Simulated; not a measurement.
CaSnB2O6: relaxation

The command:

```bash
dft run input.yaml --threads 2 --pin off --max-ram 3584MiB --backend cpu --events-out ev --progress --plain --runs-dir out
```

The input file (plane waves):

```yaml
crystal:
  lattice:
    - [2.454871, 4.251961, 0.0]
    - [-2.454871, 4.251961, 0.0]
    - [-2.454871, 1.417317, 5.41709]
  atoms:
    - { symbol: Ca, position: [0.0, 0.0, 0.0] }
    - { symbol: Sn, position: [0.5, 0.0, 0.5] }
    - { symbol: B, position: [0.2395, 0.521, 0.7185] }
    - { symbol: B, position: [0.7605, 0.479, 0.2815] }
    - { symbol: O, position: [0.508, 0.219, 0.7251] }
    - { symbol: O, position: [0.273, 0.7829, 0.7251] }
    - { symbol: O, position: [0.9441, 0.5479, 0.7251] }
    - { symbol: O, position: [0.492, 0.781, 0.2749] }
    - { symbol: O, position: [0.727, 0.2171, 0.2749] }
    - { symbol: O, position: [0.0559, 0.4521, 0.2749] }
  symmetry: { tolerance: 0.0003 }
kpoints:
  mp_grid: { grid: [5, 5, 5], shift: [0, 0, 0] }
magnetization:
  spin_polarized: false
scf:
  occupations: { method: methfessel_paxton, width: 0.0308 }
  lower_state_search: "off"
hamiltonian:
  pseudopotentials: { kind: paw }
  xc: r2scan
basis:
  ecutwfc: 500
  fft_grid_basis: typed
relax:
  max_steps: 60
  f_tol: 0.03
output:
  forces: true
  stress: true
  eigenvalues: true
  bader: true
  populations: true
  elf: true
  write_potential: true
  volumetric_format: npy
  dos:
    e_range: [-12, 8]
    de: 0.05
    projected: { site_lists: { B: [B], Ca: [Ca], O: [O], Sn: [Sn] } }
checkpoint:
  read: saved_state
```

Origin of the cell: a database entry, scaled a little.

The saved state is a converged single point of the same cell.

Steps:

```json
{"step": "1", "ΔF (meV/atom)": "0.0", "max force component (eV/Å)": "0.511", "SCF iterations": "5", "step was": "accepted"}
{"step": "2", "ΔF (meV/atom)": "-0.7", "max force component (eV/Å)": "0.393", "SCF iterations": "5", "step was": "accepted"}
{"step": "3", "ΔF (meV/atom)": "-1.6", "max force component (eV/Å)": "0.121", "SCF iterations": "4", "step was": "accepted"}
{"step": "4", "ΔF (meV/atom)": "-1.7", "max force component (eV/Å)": "0.041", "SCF iterations": "5", "step was": "accepted"}
{"step": "5", "ΔF (meV/atom)": "-1.7", "max force component (eV/Å)": "0.008", "SCF iterations": "6", "step was": "accepted"}
```

The starting structure.

Space group R-3 (No. 148); the run's cell has a = 4.910 Å, b = 4.910 Å, c = 6.114 Å, α = 66.33°, β = 90.00°, γ = 60.00°. Shortest distances: B–O 1.39 Å, O–Sn 2.07 Å, Ca–O 2.40 Å, O–O 2.41 Å, B–Sn 3.07 Å, B–Ca 3.22 Å.

After:

Space group R-3 (No. 148); the run's cell has a = 4.910 Å, b = 4.910 Å, c = 6.114 Å, α = 66.33°, β = 90.00°, γ = 60.00°. Shortest distances: B–O 1.38 Å, O–Sn 2.07 Å, O–O 2.39 Å, Ca–O 2.41 Å, B–Sn 3.07 Å, B–Ca 3.22 Å.

```xyz
10
Lattice="2.4549 4.2520 0.0000 -2.4549 4.2520 0.0000 -2.4549 1.4173 5.4171" Properties=species:S:1:pos:R:3 pbc="T T T"
Ca    0.0000    0.0000    0.0000
Sn    0.0000    2.8346    2.7085
B    -2.4549    4.2520    3.8827
B     0.0000    5.6693    1.5344
O    -1.0814    4.1189    3.9236
O    -3.0264    5.5080    3.9236
O    -0.8020    7.3810    3.9236
O    -1.3735    5.8023    1.4934
O     0.5715    4.4133    1.4934
O    -1.6529    2.5403    1.4934
```

```
Free energy lowered by  : 1.7 meV/atom
Final pressure          : -3.36 GPa
Relaxation steps listed : 5
Gap on the mesh         : 4.57 eV
```

Caveats: the SCF threshold is looser than advised for a stress; the relaxation held the start's symmetry, so the end may be a saddle point.

Time: 68 s on 2 threads of Intel(R) Xeon(R) 6975P-C (Granite Rapids) (shared host), peak memory 0.81 GiB, from a saved density.
